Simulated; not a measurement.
## SiRu: the effect of functional

Crystal: SiRu.

```
CELL_PARAMETERS angstrom
2.91612 0.00000 0.00000
0.00000 2.91612 0.00000
0.00000 0.00000 2.91612
ATOMIC_POSITIONS crystal
Ru 0.00000 0.00000 0.00000
Si 0.50000 0.50000 0.50000
```

The cell comes from a database or a generator and needn't be the stable form of this composition.

Alike in all runs:

| Item | Value |
| --- | --- |
| Program | unnamed code |
| Task | band structure |
| Potentials or basis | all-electron LAPW, scalar-relativistic |
| Cutoff | 250 eV (chosen from the basis error) |
| Basis error allowed | 0.001 eV/atom |
| k mesh | 9 × 9 × 9 |
| Occupations | fermi-dirac, width 0.05 eV |
| Spin | no spin polarisation |

```tsv
functional	pressure (GPa)
PBEsol	-1.4
LDA	-6.1
r2SCAN	?
```

What does the run with functional r2SCAN give?

Pressure -0.3 GPa.

Wall-clock times with 2 atoms in the input: LDA band structure, 8.7 s; PBEsol band structure, 8.8 s; r2SCAN band structure, 12 s. They ran on one thread of Arm Neoverse V1. This isn't a like-for-like benchmark. The hosts were shared, and the program was a development build.
